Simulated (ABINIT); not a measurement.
# BiO (R3m) in ABINIT: reference runs

Reference runs on BiO: the cell as given and a disturbed copy.

Everything below comes from runs of ABINIT 10.8.3 (patched build). Logs are shortened: lines on timing, memory, paths and dates and some standing lists are left out, and cuts for length are marked. The log counts tension as positive stress, the text compression.

## Step 1: Starting point

Symmetry: R3m, No. 160, trigonal system. Conventional cell: a = 4.000 Å, b = 4.000 Å, c = 9.367 Å, α = 90.00°, β = 90.00°, γ = 120.00°. Bi (site symmetry 3m) has 4 O at 2.41 to 2.44 Å as nearest neighbours. O (site symmetry 3m) is surrounded by 4 Bi at 2.41 to 2.44 Å.

The cell comes from a database or a generator and needn't be the stable form of this composition.

## Step 2: Single point, PBEsol (atoms moved at random, drawn with an rms of 0.05 Å)

run.abi reads:

```
# Pseudopotentials
pp_dirpath "./"
pseudos "Bi.upf, O.upf"

# Structure
acell 3*1.0 Angstrom
rprim
     1.9998985427     1.1546419620     3.1223286876
    -1.9998985427     1.1546419620     3.1223286876
     0.0000000000    -2.3092839240     3.1223286876
ntypat 2
znucl 83 8
natom 2
typat 1 2
xred
     0.0127520000     0.0134100000    -0.0038350000
     0.2699080000     0.2734030000     0.2604060000
chkprim 0
chksymtnons 0
tolsym 1.0e-6

# Plane-wave basis
ecut 1142.878222 eV

# k points
kptopt 1
ngkpt 8 8 8
nshiftk 1
shiftk 0.0 0.0 0.0

# Exchange and correlation
ixc -116133

# Bands and occupations
nband 15
occopt 3
tsmear 0.05 eV

# SCF cycle
nstep 100
tolvrs 1.0e-10

# Output
iomode 3
prtwf 0
prteig 0
prtebands 0
enunit 1
prtden 1
prtvha 1
prtvclmb 1
prtpot 1
prtelf 1
```

Potentials or basis: PseudoDojo NC SR PBEsol v0.4.1 standard.

Launch:

```
$ abinit run.abi > log 2>&1
```

run.abo:

```text
.Version 10.8.3 of ABINIT
 Symmetries : space group P1 (#  1); Bravais aP (primitive triclinic)
================================================================================
 Values of the parameters that define the memory need of the present run
     intxc =       0    ionmov =       0      iscf =       7    lmnmax =       6
     lnmax =       6     mgfft =      45  mpssoang =       3    mqgrid =    3001
     natom =       2  nloc_mem =       1    nspden =       1   nspinor =       1
    nsppol =       1      nsym =       1    n1xccc =    2501    ntypat =       2
    occopt =       3   xclevel =       2
       mpw =        3812          nfft =       91125          nkpt =         260
================================================================================
================================================================================

--------------------------------------------------------------------------------
------------- Echo of variables that govern the present computation ------------
--------------------------------------------------------------------------------
 -outvars: echo values of preprocessed input variables --------
            acell      1.8897261259E+00  1.8897261259E+00  1.8897261259E+00 Bohr
              amu      2.08980370E+02  1.59994000E+01
          chkprim           0
      chksymtnons           0
             ecut      4.20000000E+01 Hartree
           enunit           1
                       outvar_i_n : Printing only first  50 k-points.
              ixc     -116133
                       outvar_i_n : Printing only first  50 k-points.
         kptrlatt        8    0    0      0    8    0      0    0    8
          kptrlen      5.87103157E+01
            natom           2
            nband          15
            ngfft          45      45      45
             nkpt         260
            nstep         100
             nsym           1
           ntypat           2
                       prtocc : prtvol=0, do not print more k-points.
           occopt           3
        prtebands           0
           prteig           0
           prtelf           1
           prtpot           1
         prtvclmb           1
           prtvha           1
            prtwf           0
            rprim      1.9998985427E+00  1.1546419620E+00  3.1223286876E+00
                      -1.9998985427E+00  1.1546419620E+00  3.1223286876E+00
                       0.0000000000E+00 -2.3092839240E+00  3.1223286876E+00
          spgroup           1
           tolsym      1.00000000E-06
           tolvrs      1.00000000E-10
           tsmear      1.83746611E-03 Hartree
            typat      1  2
                       outvars : Printing only first  50 k-points.
           xangst     -1.3159332411E-03  3.9063846858E-02  6.9712232608E-02
                      -6.9896454067E-03  2.5978289503E-02  2.5094686458E+00
            xcart     -2.4867534257E-03  7.3819971987E-02  1.3173702725E-01
                      -1.3208515536E-02  4.9091852380E-02  4.7422084621E+00
             xred      1.2752000000E-02  1.3410000000E-02 -3.8350000000E-03
                       2.6990800000E-01  2.7340300000E-01  2.6040600000E-01
            znucl       83.00000    8.00000

================================================================================

 chkinp: Checking input parameters for consistency.

================================================================================
== DATASET  1 ==================================================================

--- !DatasetInfo
iteration_state: {dtset: 1, }
dimensions: {natom: 2, nkpt: 260, mband: 15, nsppol: 1, nspinor: 1, nspden: 1, mpw: 3812, }
cutoff_energies: {ecut:  42.0, pawecutdg:  -1.0, }
electrons: {nelect:   2.10000000E+01, charge:   0.00000000E+00, occopt:   3.00000000E+00, tsmear:   1.83746611E-03, }
meta: {optdriver: 0, ionmov: 0, optcell: 0, iscf: 7, paral_kgb: 0, }
...

 Real(R)+Recip(G) space primitive vectors, cartesian coordinates (Bohr,Bohr^-1):
 R(1)=  3.7792605  2.1819571  5.9003461  G(1)=  0.1323010  0.0763840  0.0564939
 R(2)= -3.7792605  2.1819571  5.9003461  G(2)= -0.1323010  0.0763840  0.0564939
 R(3)=  0.0000000 -4.3639142  5.9003461  G(3)=  0.0000000 -0.1527681  0.0564939
 Unit cell volume ucvol=  2.9193205E+02 bohr^3
 Angles (23,13,12)=  6.19909744E+01  6.19909744E+01  6.19909744E+01 degrees

 getcut: wavevector=  0.0000  0.0000  0.0000  ngfft=  45  45  45
         ecut(hartree)=     42.000   => boxcut(ratio)=   2.05558

--- Pseudopotential description ------------------------------------------------
- pspini: atom type   1  psp file is ./Bi.upf
12 -116133 2 -1 1472                          pspcod,pspxc,lmax,lloc,mmax
     nproj     2     2     2

- pspini: atom type   2  psp file is ./O.upf
12 -116133 2 -1 936                           pspcod,pspxc,lmax,lloc,mmax
     nproj     2     2     1

   1.03172746E+03                                ecore*ucvol(ha*bohr**3)
--------------------------------------------------------------------------------

================================================================================

--- !BeginCycle
iteration_state: {dtset: 1, }
solver: {iscf: 7, nstep: 100, nline: 4, wfoptalg: 0, }
tolerances: {tolvrs: 1.00E-10, }
...

     iter   Etot(hartree)      deltaE(h)  residm     vres2
 ETOT  1  -98.103413197678    -9.810E+01 1.578E-01 1.302E+03
 ETOT  2  -97.485268238023     6.181E-01 2.291E-02 4.766E+03
 ETOT  3  -98.356256135866    -8.710E-01 1.105E-02 8.515E+01
 ETOT  4  -98.367640970486    -1.138E-02 4.331E-03 1.578E+01
 ETOT  5  -98.369464210424    -1.823E-03 2.552E-03 3.598E-01
 ETOT  6  -98.369569029462    -1.048E-04 6.345E-04 9.815E-03
 ETOT  7  -98.369569138371    -1.089E-07 1.445E-04 1.250E-02
 ETOT  8  -98.369570671749    -1.533E-06 7.125E-05 1.711E-03
 ETOT  9  -98.369570911327    -2.396E-07 4.724E-05 1.801E-05
 ETOT 10  -98.369570912533    -1.206E-09 4.907E-05 2.357E-06
 ETOT 11  -98.369570912971    -4.384E-10 3.466E-05 5.814E-09
 ETOT 12  -98.369570912972    -1.421E-14 3.464E-05 2.330E-10
 ETOT 13  -98.369570912972    -1.990E-13 2.336E-05 1.470E-11

 At SCF step   13       vres2   =  1.47E-11 < tolvrs=  1.00E-10 =>converged.

 Compute ELF
--------------------------------------------------------------------------------

 Compute kinetic energy density

 Compute gradient of the electron density
 Electron Localization Function (ELF) [min:0;max:1]
)     Maximum=    8.5124E-01  at reduced coord.    0.2000    0.2222    0.2000
)     Minimum=    3.0024E-08  at reduced coord.    0.0000    0.0222    0.0000
   Integrated=    7.5085E+01

--------------------------------------------------------------------------------
 End of ELF section

 Cartesian components of stress tensor (hartree/bohr^3)
  sigma(1 1)=  9.21545204E-05  sigma(3 2)=  3.46738748E-06
  sigma(2 2)=  8.64502870E-05  sigma(3 1)=  1.49954933E-06
  sigma(3 3)=  8.66409093E-05  sigma(2 1)=  1.10815585E-06

--- !ResultsGS
iteration_state: {dtset: 1, }
comment   : Summary of ground state results
lattice_vectors:
- [  3.7792605,   2.1819571,   5.9003461, ]
- [ -3.7792605,   2.1819571,   5.9003461, ]
- [  0.0000000,  -4.3639142,   5.9003461, ]
lattice_lengths: [   7.33879,    7.33879,    7.33879, ]
lattice_angles: [ 61.991,  61.991,  61.991, ] # degrees, (23, 13, 12)
lattice_volume:   2.9193205E+02
convergence: {deltae: -1.990E-13, res2:  1.470E-11, residm:  2.336E-05, diffor: null, }
etotal    :  -9.83695709E+01
entropy   :   0.00000000E+00
fermie    :   1.96957468E-01
cartesian_stress_tensor: # hartree/bohr^3
- [  9.21545204E-05,   1.10815585E-06,   1.49954933E-06, ]
- [  1.10815585E-06,   8.64502870E-05,   3.46738748E-06, ]
- [  1.49954933E-06,   3.46738748E-06,   8.66409093E-05, ]
pressure_GPa:  -2.6013E+00
xred      :
- [  1.2752E-02,   1.3410E-02,  -3.8350E-03, Bi]
- [  2.6991E-01,   2.7340E-01,   2.6041E-01,  O]
cartesian_forces: # hartree/bohr
- [ -1.32976529E-04,  -3.32780782E-04,   6.91804661E-04, ]
- [  1.32976529E-04,   3.32780782E-04,  -6.91804661E-04, ]
force_length_stats: {min:   7.79114558E-04, max:   7.79114558E-04, mean:   7.79114558E-04, }
...

 Integrated electronic density in atomic spheres:
 ------------------------------------------------
 Atom  Sphere_radius  Integrated_density
    1        2.00000         10.68515486
    2        2.00000          5.98234610
================================================================================

 ----iterations are completed or convergence reached----

 Mean square residual over all n,k,spin=   19.517E-09; max=  23.363E-06
 reduced coordinates (array xred) for    2 atoms
       0.012752000000      0.013410000000     -0.003835000000
       0.269908000000      0.273403000000      0.260406000000
 rms dE/dt=  4.2290E-03; max dE/dt=  5.5375E-03; dE/dt below (all hartree)
    1      -0.002853760479     -0.003859117346     -0.005530754392
    2       0.002852680715      0.003857535635      0.005537473004

 cartesian coordinates (angstrom) at end:
    1     -0.00131593324110     0.03906384685838     0.06971223260805
    2     -0.00698964540674     0.02597828950304     2.50946864581181

 cartesian forces (hartree/bohr) at end:
    1     -0.00013297652897    -0.00033278078239     0.00069180466075
    2      0.00013297652897     0.00033278078239    -0.00069180466075
 frms,max,avg= 4.4982200E-04 6.9180466E-04  -3.320E-08  6.148E-07 -1.146E-07 h/b

 cartesian forces (eV/Angstrom) at end:
    1     -0.00683792805031    -0.01711227585836     0.03557402596964
    2      0.00683792805031     0.01711227585836    -0.03557402596964
 frms,max,avg= 2.3130777E-02 3.5574026E-02  -1.707E-06  3.162E-05 -5.893E-06 e/A
 length scales=  1.889726125908  1.889726125908  1.889726125908 bohr
              =  1.000000000000  1.000000000000  1.000000000000 angstroms
 Fermi (or HOMO) energy (eV) =   5.35949   Average Vxc (eV)= -10.23706
 Eigenvalues (   eV  ) for nkpt= 260  k points:
 kpt#   1, nband= 15, wtk=  0.00195, kpt=  0.0000  0.0000  0.0000 (reduced coord)
 -18.38922  -18.38752  -18.37392  -18.34804  -18.34710  -14.19300   -4.98087    0.96095
   1.01698    1.25331    7.39187    7.44684    7.72372   10.63013   15.35635
 prteigrs : prtvol=0 or 1, do not print more k-points.

--- !EnergyTerms
iteration_state     : {dtset: 1, }
comment             : Components of total free energy in Hartree
kinetic             :  4.99743863750006E+01
hartree             :  2.18671098970705E+01
xc                  : -2.55232066945736E+01
Ewald energy        : -6.37001822706962E+01
psp_core            :  3.53413568257036E+00
local_psp           : -6.67799138979529E+01
non_local_psp       : -1.77415023334357E+01
internal            : -9.83691732420170E+01
'-kT*entropy'       : -3.97670954678654E-04
total_energy        : -9.83695709129717E+01
total_energy_eV     : -2.67677238896429E+03
band_energy         : -7.85363473642686E+00
...

 Cartesian components of stress tensor (hartree/bohr^3)
  sigma(1 1)=  9.21545204E-05  sigma(3 2)=  3.46738748E-06
  sigma(2 2)=  8.64502870E-05  sigma(3 1)=  1.49954933E-06
  sigma(3 3)=  8.66409093E-05  sigma(2 1)=  1.10815585E-06

-Cartesian components of stress tensor (GPa)         [Pressure= -2.6013E+00 GPa]
- sigma(1 1)=  2.71127960E+00  sigma(3 2)=  1.02014062E-01
- sigma(2 2)=  2.54345525E+00  sigma(3 1)=  4.41182644E-02
- sigma(3 3)=  2.54906356E+00  sigma(2 1)=  3.26030707E-02

== END DATASET(S) ==============================================================
================================================================================

 -outvars: echo values of variables after computation  --------
            acell      1.8897261259E+00  1.8897261259E+00  1.8897261259E+00 Bohr
           etotal     -9.8369570913E+01
            fcart     -1.3297652897E-04 -3.3278078239E-04  6.9180466075E-04
                       1.3297652897E-04  3.3278078239E-04 -6.9180466075E-04
            rprim      1.9998985427E+00  1.1546419620E+00  3.1223286876E+00
                      -1.9998985427E+00  1.1546419620E+00  3.1223286876E+00
                       0.0000000000E+00 -2.3092839240E+00  3.1223286876E+00
           strten      9.2154520369E-05  8.6450286965E-05  8.6640909278E-05
                       3.4673874849E-06  1.4995493292E-06  1.1081558506E-06
           xangst     -1.3159332411E-03  3.9063846858E-02  6.9712232608E-02
                      -6.9896454067E-03  2.5978289503E-02  2.5094686458E+00
             xred      1.2752000000E-02  1.3410000000E-02 -3.8350000000E-03
                       2.6990800000E-01  2.7340300000E-01  2.6040600000E-01
 Calculation completed.
```

Run time: 8.1 min. Hardware: 1 thread of Arm Neoverse V2, shared host; peak memory 0.3 GiB.

Results:

```
Free energy                                           : -2676.7724 eV
Pressure                                              : -2.6 GPa
Largest force                                         : 0.040 eV/Å
Band gap on the k mesh                                : none (metal or under the smearing width)
Valence electrons inside the program's atomic spheres : Bi 10.69; O 5.98
```

Forces in eV/Å, atoms in the order of the input:
```
Bi  -0.007 -0.017  0.036
O    0.007  0.017 -0.036
```

Stress tensor (GPa, compression positive):
```
-2.71 -0.03 -0.04
-0.03 -2.54 -0.10
-0.04 -0.10 -2.55
```

Levels at points of the mesh, in eV from the Fermi level:
```
           k point  band 7  band 8  band 9  band 10  band 11  band 12  band 13  band 14
(0.00, 0.00, 0.00)  -10.34   -4.40   -4.34    -4.11     2.03     2.09     2.36     5.27
(0.50, 0.00, 0.00)  -11.48   -4.91   -4.72    -4.59     0.19     2.44     2.80     6.60
(0.00, 0.50, 0.00)  -11.51   -4.90   -4.69    -4.59     0.19     2.45     2.79     6.61
(0.50, 0.50, 0.00)  -11.56   -5.74   -5.49    -2.73    -2.02     3.13     3.17     4.48
(0.00, 0.00, 0.50)  -11.56   -4.88   -4.67    -4.58     0.20     2.49     2.77     6.61
(0.50, 0.00, 0.50)  -11.56   -5.76   -5.47    -2.76    -1.99     3.15     3.17     4.47
(0.00, 0.50, 0.50)  -11.56   -5.78   -5.46    -2.78    -1.97     3.15     3.18     4.46
(0.50, 0.50, 0.50)  -11.12   -5.17   -4.94    -4.87     0.41     2.20     2.32     6.30
```

Caveat: spin-orbit coupling is left out, which moves the levels of the heavy elements; an odd number of electrons without spin polarisation forces a metal; a magnetic or distorted state may lie lower.

(Part 1 of 2 ends here.)
